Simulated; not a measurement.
**ZrSi: enthalpy against pressure**

ZrSi, Cmcm, a = 3.730 Å, b = 9.881 Å, c = 3.742 Å. The structure is a COD entry; whether it is the stable form wasn't checked. The program: PBEsol, PAW, 420 eV, Γ-centred 12×12×12 mesh on 4 atoms, Gaussian smearing 0.10 eV; no spin polarisation. Cell and atoms are relaxed at each pressure, and no other structure is tried, so the rows at high pressure may lie past a change of phase. y is the enthalpy over the state at zero pressure; there V0 = 17.240 Å³/atom. The pressures are the targets, met within 0.02 GPa.

| P (GPa) | y (eV/atom) |
| --- | --- |
| -3.0 | -0.3261 |
| 0.0 | 0.0000 |
| 3.0 | 0.3197 |
| 8.0 | 0.8399 |
| 15.0 | 1.5451 |
| 30.0 | ? |
| 60.0 | 5.6345 |

Question: Fit y = c1 P + c2 P² + c3 P³ to the other rows, say what c1 and c2 mean, and predict the missing value.

Answer: Least squares on the rows shown. y = 0.10757 P − 0.00033056 P² + 1.7146×10⁻⁶ P³. Since dH/dP = V, c1 is V0: 0.10757 eV/GPa × 160.2 = 17.233 Å³ against 17.240; c2 = −V0/(2B0) gives B0 = 163 GPa, where a Birch–Murnaghan fit to the volumes of the same runs (not shown) gives 152 GPa: a cubic over this range folds the higher terms into c2. At P = 30.0 the fit asked for gives 2.9759 eV/atom. The run gave 2.9824 eV/atom, so the fit is 0.0065 eV/atom too low, 0.11 % of the span of the series, against an rms of 0.0002 eV/atom on the fitted rows. With a term in P⁴ added, a fit to the same known rows predicts 2.9853 eV/atom, a smaller miss on the other side.

The mesh isn't the same in all rows (12×12×12, 14×14×12).

Cost: 7 of the runs behind this (inputs of 4 atoms) needed 91 s to 2.4 min of wall time each (median 2.1 min), on one thread of Arm Neoverse V1. For example: PBEsol cell relaxation, 2.4 min. Launch command: `dft run input.yaml --threads 1 --pin off --max-ram 2560MiB --backend cpu --events-out ev --progress --plain --runs-dir out`. The hosts were shared with other jobs. The program was a development build.
